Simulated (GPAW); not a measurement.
**TiNi: relaxation of cell and atoms with RPBE**

The system is TiNi.

```xyz
2
Lattice="2.9881 0.0000 0.0000 0.0000 2.9881 0.0000 0.0000 0.0000 2.9881" Properties=species:S:1:pos:R:3 pbc="T T T"
Ni    0.0000    0.0000    0.0000
Ti    1.4940    1.4940    1.4940
```

The cell comes from a database or a generator and needn't be the stable form of this composition.

- Program: GPAW 26.7.0
- Task: relaxation of cell and atoms
- Functional: RPBE
- Potentials or basis: the program's PAW data sets (release 1.2.1) made for this functional
- Cutoff: 600 eV
- Basis: pw
- k mesh: 9 × 9 × 9
- Occupations: fermi-dirac, width 0.05 eV
- Spin: collinear spin, ferromagnetic start
- Starting moments: [1.0, 1.0] μB
- Maxiter: 150
- Optimizer: BFGS
- Fmax: 0.02 eV/Å
- Max steps: 40
- Convergence: density=1e-05 forces=0.0001

```yaml
Relaxed_volume: 14.03 Å³/atom
Relaxed_cell: a = 3.038 Å, b = 3.038 Å, c = 3.038 Å, α = 90.00°, β = 90.00°, γ = 90.00°
Space_group_after_relaxing_to_0.05_Å: Pm-3m (No. 221)
Energy_gained_by_relaxing: 19.8 meV/atom
Ionic_steps: 4
Pressure_after_relaxing: 0.0 GPa
Band_gap_on_the_k_mesh: none (metal or under the smearing width)
Net_moment: 0.00 μB per cell
```

Step by step:
```tsv
step	energy change (eV)	largest force (eV/Å)	pressure (GPa)	volume (Å³)
1	0.0000	0.0000	8.49	26.68
2	-0.0195	0.0000	5.74	27.09
3	-0.0393	0.0000	0.29	28.00
4	-0.0395	0.0000	0.01	28.05
```

Final structure:
```yaml
crystal:
  lattice:
    - [3.03845, 0.00000, 0.00000]
    - [0.00000, 3.03845, 0.00000]
    - [0.00000, 0.00000, 3.03845]
  atoms:
    - { symbol: Ni, position: [0.00000, 0.00000, 0.00000] }
    - { symbol: Ti, position: [0.50000, 0.50000, 0.50000] }
```

Levels at points of the mesh, in eV from the Fermi level:
Spin up:
| k point | band 11 | band 12 | band 13 | band 14 | band 15 | band 16 | band 17 | band 18 |
| --- | --- | --- | --- | --- | --- | --- | --- | --- |
| (0.00, 0.00, 0.00) | -1.89 | -1.89 | -1.89 | 0.44 | 0.44 | 2.44 | 2.44 | 2.44 |
Spin down:
```
           k point  band 11  band 12  band 13  band 14  band 15  band 16  band 17  band 18
(0.00, 0.00, 0.00)    -1.89    -1.89    -1.89     0.44     0.44     2.44     2.44     2.44
```

It took 2.9 min on 1 thread of Arm Neoverse V1 (shared host), peak memory 0.28 GiB.

Caveat: each step starts from the last one's moments, so a moment once lost doesn't come back; the stock nickel data set gives pressures a few GPa off other programs; the real-space grid changes only in steps as the cell moves.
